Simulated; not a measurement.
**ScAs: from the listed structure to its properties**

An exercise on one series of results from a longer session: the logs are not shown, and one member is left open.

Program: an electronic-structure code. Level of theory: DFT r2SCAN, scalar-relativistic, plane waves, PAW. These are calculated values, not measurements.

### Starting point

Symmetry: Fm-3m, No. 225, cubic system. Conventional cell: a = 5.464 Å, b = 5.464 Å, c = 5.464 Å, α = 90.00°, β = 90.00°, γ = 90.00°. Sc (site symmetry m-3m) is surrounded by 6 As at 2.73 Å. As (site symmetry m-3m) is surrounded by 6 Sc at 2.73 Å.

Coordinates:

```
Sc As
1.0
     0.00000    2.73200    2.73200
     2.73200    0.00000    2.73200
     2.73200    2.73200    0.00000
Sc As
1 1
Cartesian
  0.0000 0.0000 0.0000
  2.7320 2.7320 2.7320
```

Source of the structure: the Crystallography Open Database.

The first run:

(A quick probe on a coarse mesh, which set the mesh and smearing, is not shown.)

File input.yaml:

```yaml
crystal:
  lattice:
    - [0.0, 2.732, 2.732]
    - [2.732, 0.0, 2.732]
    - [2.732, 2.732, 0.0]
  atoms:
    - { symbol: Sc, position: [0.0, 0.0, 0.0] }
    - { symbol: As, position: [0.5, 0.5, 0.5] }
basis:
  ecutwfc: 500
kpoints:
  mp_grid: { grid: [14, 14, 14] }
hamiltonian:
  xc: r2scan
scf:
  occupations: { method: gaussian, width: 0.1 }
output:
  forces: true
  stress: true
  eigenvalues: true
  write_density: true
  write_potential: true
  elf: true
  volumetric_format: npy
relax:
  adjacent_minimum: "off"
  f_tol: 0.005
  max_steps: 80
  cell: { stress_tol: 0.05 }
```

The run is started by

```
$ dft run input.yaml --threads 1 --pin off --max-ram 2560MiB --backend cpu --events-out ev --progress --plain --runs-dir out
```

Steps of the session up to this table: Relaxing cell and atoms; Electronic structure at the relaxed geometry; Point at V/V0 = 0.97; Volume × 1.03; Point at V/V0 = 0.94; The cell scaled to 1.06 of its volume.

One of the session's tables, all rows but one given; the rest of the session is left out.

It belongs to the step «Energy against volume». 

```
volume (Å³/atom)  energy above the lowest point (meV/atom)  pressure (GPa)
          19.282                                      23.4            6.40
          19.898                                       5.6            2.96
          20.513                                       0.0            0.00
          21.129                                         ?               ?
          21.744                                      19.2           -4.77
```

Estimate the missing values for volume (Å³/atom) = 21.129.

Worked estimate for «energy above the lowest point (meV/atom)». A straight line through the neighbours (20.513, 0.0) and (21.744, 19.2) gives 0.0 + (19.2 − 0.0) × (21.129 − 20.513) / (21.744 − 20.513) = 9.6; a parabola fitted to 3 rows on both sides gives 4.5.

The run gave: energy above the lowest point (meV/atom): 5.0; pressure (GPa): -2.56. In «energy above the lowest point (meV/atom)» the line misses by +4.6 and the parabola by -0.5.

Wall times with 2 atoms in the input, where recorded: r2SCAN single point (6 runs), 2.8 to 35 s each; r2SCAN cell relaxation, 40 s. They ran on one thread (processor not recorded). Each time covers all that its run computed. The program was a development build.
